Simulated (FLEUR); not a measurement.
A run of FLEUR MaX-R8.1 (later development tree) is set up as follows.

inp.xml

```xml
<?xml version="1.0" encoding="UTF-8" standalone="no"?>
<fleurInput fleurInputVersion="0.39">
   <comment>
      NbTe2                                                                                               
   </comment>
   <calculationSetup>
      <cutoffs Kmax="4.34" Gmax="13.4" GmaxXC="13.4" numbands="0"/>
      <scfLoop itmax="60" minDistance="0.00001" maxIterBroyd="15" imix="Anderson" alpha="0.05" precondParam="0.0" spinf="2.0" sdNocoIR="T"/>
      <coreElectrons ctail="T" frcor="F" kcrel="0" coretail_lmax="0"/>
      <xcFunctional name="PBEs" relativisticCorrections="F"/>
      <magnetism jspins="1"/>
      <soc l_soc="F" theta="0.0" phi="0.0" spav="F"/>
      <expertModes spex="0" secvar="F"/>
      <geometryOptimization l_f="T" forcealpha="1.0" forcemix="BFGS" epsdisp="0.0005" epsforce="0.0002"/>
      <ldaU l_linMix="F" mixParam="0.05" spinf="1.0"/>
   </calculationSetup>
   <cell>
      <bzIntegration valenceElectrons="57.0" mode="hist" fermiSmearingEnergy="0.00183747">
         <kPointListSelection listName="default-1"/>
         <!-- k-points included here -->
         <xi:include xmlns:xi="http://www.w3.org/2001/XInclude" href="kpts.xml"> </xi:include>
      </bzIntegration>
      <!-- symmetry operations included here -->
      <xi:include xmlns:xi="http://www.w3.org/2001/XInclude" href="sym.xml"> </xi:include>
      <bulkLattice scale="1.0">
         <bravaisMatrix>
            <row-1>    7.0306581662890961     0.0000000000000000     0.0000000000000000</row-1>
            <row-2>   -3.5153290830500614     6.0887285772528630     0.0000000000000000</row-2>
            <row-3>    0.0000000000000000     0.0000000000000000    13.5082658909376594</row-3>
         </bravaisMatrix>
      </bulkLattice>
   </cell>
   <atomSpecies>
      <species name="Tellurium (Te)" element="Te" atomicNumber="52">
         <mtSphere radius="2.26" gridPoints="771" logIncrement="0.017"/>
         <atomicCutoffs lmax="9" lnonsphr="9"/>
         <electronConfig flipSpins="F">
            <coreConfig>(1s1/2) (2s1/2) (2p1/2) (2p3/2) (3s1/2) (3p1/2) (3p3/2) (4s1/2) (3d3/2) (3d5/2)</coreConfig>
            <valenceConfig>(4p1/2) (4p3/2) (5s1/2) (4d3/2) (4d5/2) (5p1/2) (5p3/2)</valenceConfig>
            <stateOccupation state="(5p1/2)" spinUp="0.666667" spinDown="0.666667"/>
            <stateOccupation state="(5p3/2)" spinUp="1.333333" spinDown="1.333333"/>
         </electronConfig>
         <energyParameters s="5" p="5" d="5" f="4"/>
         <lo type="SCLO" l="1" n="4" eDeriv="0"/>
         <lo type="SCLO" l="1" n="4" eDeriv="1"/>
         <lo type="SCLO" l="2" n="4" eDeriv="0"/>
         <lo type="SCLO" l="2" n="4" eDeriv="1"/>
         <lo type="SCLO" l="0" n="5" eDeriv="2"/>
         <lo type="SCLO" l="3" n="4" eDeriv="2"/>
      </species>
      <species name="Niobium (Nb)" element="Nb" atomicNumber="41">
         <mtSphere radius="2.51" gridPoints="857" logIncrement="0.015"/>
         <atomicCutoffs lmax="10" lnonsphr="10"/>
         <electronConfig flipSpins="F">
            <coreConfig>(1s1/2) (2s1/2) (2p1/2) (2p3/2) (3s1/2) (3p1/2) (3p3/2) (3d3/2) (3d5/2)</coreConfig>
            <valenceConfig>(4s1/2) (4p1/2) (4p3/2) (5s1/2) (4d3/2) (4d5/2)</valenceConfig>
            <stateOccupation state="(5s1/2)" spinUp="0.500000" spinDown="0.500000"/>
            <stateOccupation state="(4d3/2)" spinUp="0.800000" spinDown="0.800000"/>
            <stateOccupation state="(4d5/2)" spinUp="1.200000" spinDown="1.200000"/>
         </electronConfig>
         <energyParameters s="5" p="5" d="4" f="4"/>
         <lo type="SCLO" l="0" n="4" eDeriv="0"/>
         <lo type="SCLO" l="1" n="4" eDeriv="0"/>
         <lo type="SCLO" l="1" n="4" eDeriv="1"/>
         <lo type="SCLO" l="2" n="4" eDeriv="2"/>
         <lo type="SCLO" l="3" n="4" eDeriv="2"/>
      </species>
   </atomSpecies>
   <atomGroups>
      <atomGroup species="Tellurium (Te)">
         <relPos label="                   1">1.000/3.000 -1.000/3.000 .2543677700</relPos>
         <relPos label="                   2">-1.000/3.000 1.000/3.000 -.2543677700</relPos>
         <force calculate="T" relaxXYZ="TTT"/>
      </atomGroup>
      <atomGroup species="Niobium (Nb)">
         <relPos label="                   3">.0000000000 .0000000000 .0000000000</relPos>
         <force calculate="T" relaxXYZ="TTT"/>
      </atomGroup>
   </atomGroups>
   <output dos="F" band="F" slice="F">
      <checks vchk="F" cdinf="F"/>
      <bandDOS minEnergy="-.5*Htr" maxEnergy="0.5*Htr" sigma="0.015" storeEVData="T"/>
      <vacuumDOS vacdos="F" integ="F" star="F" nstars="0" locx1="0.0" locy1="0.0" locx2="0.0" locy2="0.0" nstm="0" tworkf="0.0"/>
      <unfoldingBand unfoldBand="F" supercellX="1" supercellY="1" supercellZ="1"/>
      <plotting iplot="0" polar="F">
         <plot TwoD="T" vec1="  1.0  0.0  0.0" vec2="  0.0  1.0  0.0" vec3="  0.0  0.0  1.0" zero="  0.0  0.0  0.0" file="plot"/>
      </plotting>
      <chargeDensitySlicing numkpt="0" minEigenval="0.0" maxEigenval="0.0" nnne="0" pallst="F"/>
      <specialOutput eonly="F"/>
      <moessbauerParams electricFieldGradient="T" isomerShift="T" coreHyperfine="T" valenceHyperfine="T"/>
      <magneticCircularDichroism mcd="F" energyLo="-10.0" energyUp="0.0"/>
   </output>
  <!-- We include the file relax.xml here to enable relaxations (see documentation) -->
  <xi:include xmlns:xi="http://www.w3.org/2001/XInclude" href="relax.xml"> <xi:fallback/> </xi:include>
</fleurInput>
```

File crystal.txt:

```
NbTe2
&input cartesian=F /
3.7204640793  0.0000000000  0.0000000000
-1.8602320396  3.2220164065  0.0000000000
0.0000000000  0.0000000000  7.1482664684
1.8897261246
1.0 1.0 1.0

3
52 0.3333333333  0.6666666667  0.2543677700
52 0.6666666667  0.3333333333  0.7456322300
41 0.0000000000  0.0000000000  0.0000000000

&kpt div1=8 div2=8 div3=4 gamma=T /
```

Potentials or basis: all-electron, FLAPW.

Run with:

```bash
$ inpgen -f crystal.txt -profile fastHighL
$ # inp.xml edited to the form shown
$ fleur_MPI
```

**Question.** What does it give for the largest force?

**Answer.** 0.131 eV/Å.

**Question.** Predict the band gap on the k mesh.

**Answer.** None (metal or under the smearing width).

Forces in eV/Å, atoms in the order of the input:
```
Te   0.000  0.000 -0.131
Te   0.000  0.000  0.131
Nb   0.000  0.000  0.000
```

 Spin-orbit coupling is left out, which matters for the levels of Te.

Time and hardware: the PBEsol single point behind this (3 atoms in its input) needed 5.9 min on one thread of Arm Neoverse V1. Command: `inpgen -f crystal.txt -profile fastHighL; fleur_MPI`. The host was shared with other jobs.
